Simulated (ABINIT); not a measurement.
Runs of ABINIT 10.8.3 (patched build) on LaN. It takes space group P4/nmm (No. 129, tetragonal). The conventional cell has a = 4.458 Å, b = 4.458 Å, c = 3.756 Å, α = 90.00°, β = 90.00°, γ = 90.00°. La (site symmetry 4mm) is surrounded by 4 N at 2.44 Å. N (site symmetry -4m2) is surrounded by 4 La at 2.44 Å. The cell comes from a database or a generator and needn't be the stable form of this composition.

| level | potentials or basis | k mesh | cutoff (eV) | fine-grid cutoff | mesh quality | gap on the mesh (eV) | pressure (GPa) | largest force (eV/Å) |
| --- | --- | --- | --- | --- | --- | --- | --- | --- |
| TB-mBJ | JTH PAW LDA v2.0 | 3 × 3 × 4 | 844 | 1442.2 eV | coarse | (a) | - | - |
| r2SCAN | JTH PAW PBE v2.0 | 5 × 5 × 6 | 844 | 1442.2 eV | not flagged | (b) | 2.1 | 0.08 |
| LDA | JTH PAW LDA v2.0 | 6 × 6 × 7 | 707 | 1306.15 eV | not flagged | 1.61 | -5.9 | 0.18 |
| PBEsol | JTH PAW PBE v2.0 | 6 × 6 × 7 | 707 | 1306.15 eV | not flagged | 1.61 | -3.4 | 0.08 |

Alike in all rows: task band structure; no spin polarisation; cell as given; smearing fermi-dirac 0.05 eV.

Question: Estimate the missing entries.

Answer: (a) 2.51; (b) 1.94.

Caveats: some runs use coarse meshes; spin-orbit coupling is left out, which moves the levels of the heavy elements; the PAW data sets were made with another functional, which shifts forces and pressure a little (some runs); the constant c of TB-mBJ comes from the pseudo density here, which moves gaps by up to 0.3 eV between sets of potentials (some runs); the mesh misses the band edges, which the band path finds closer together (some runs).

A k mesh can miss the band edges, and the runs leave out spin-orbit coupling on La.

Wall-clock times with 4 atoms in the input: LDA band structure, 6.1 min; PBEsol band structure, 6.1 min; r2SCAN band structure, 19 min; TB-mBJ band structure, 21 min. They ran on one thread of AMD EPYC 7R43 (Zen 3) or Intel Xeon Platinum 8259CL (Skylake/Cascade Lake). Launch command: `abinit run.abi > log 2>&1`. This isn't a like-for-like benchmark. The hosts were shared, so the times are rough.
